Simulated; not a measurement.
Runs of the program on InRh. Symmetry: Pm-3m, No. 221, cubic system. The conventional cell has a = 3.196 Å, b = 3.196 Å, c = 3.196 Å, α = 90.00°, β = 90.00°, γ = 90.00°. In (site symmetry m-3m) has 8 Rh at 2.77 Å as nearest neighbours. Around Rh (site symmetry m-3m) lie 8 In at 2.77 Å.

| task | level | spin | cutoff (eV) | points for each segment of the path | q mesh | atoms under strain | gap on the mesh (eV) | pressure (GPa) | V0 of scaled cells (Å³/atom) | B0 (GPa) |
| --- | --- | --- | --- | --- | --- | --- | --- | --- | --- | --- |
| band structure | PBEsol | SOC, no magnetisation | 420 | 14 | - | - | none | -1.2 | - | - |
| phonons | PBEsol | off | 420 | 8 | 2 × 2 × 2 | - | none | - | - | - |
| equation of state | LDA | off | 420 | - | - | - | - | - | 15.78 | (a) |
| equation of state | r2SCAN | off | 500 | - | - | - | - | - | 16.44 | 171 |
| elastic constants | PBEsol | off | 420 | - | - | clamped | none | -1.2 | - | - |

Alike in all rows: potentials or basis built-in PAW; cell as given; k mesh 8 × 8 × 8; smearing fermi-dirac 0.05 eV.

Problem. Fill in the values left out.

Solution. (a) 190.

Caveats: the PAW data sets come from PBE, with cores solved anew for the run's functional, which leaves a small shift of forces and pressure (some runs); some levels weren't fully converged (some runs); the PAW data sets were made with another functional, which shifts forces and pressure a little (some runs); the elastic tensor has a negative eigenvalue, so either the cell is unstable as it stands or the mesh is too thin (some runs).

A k mesh can miss the band edges, and rows without SOC leave out spin-orbit coupling on In, Rh.

A gap of «none» marks a metal or a gap under the smearing width.

Wall time of the runs: PBEsol elastic-constant run (2 atoms), 13 s; PBEsol band structure with spin-orbit coupling (2 atoms), 16 s; LDA equation of state (2 atoms), 24 s; r2SCAN equation of state (2 atoms), 24 s; PBEsol phonon run, 58 s. They ran on 2 threads of AMD EPYC 7R43 (Zen 3) or Intel Xeon at 2.5 GHz (Skylake/Cascade Lake). The times give a sense of scale, and aren't a controlled comparison. The hosts were shared, so the times are rough. The program was a development build.
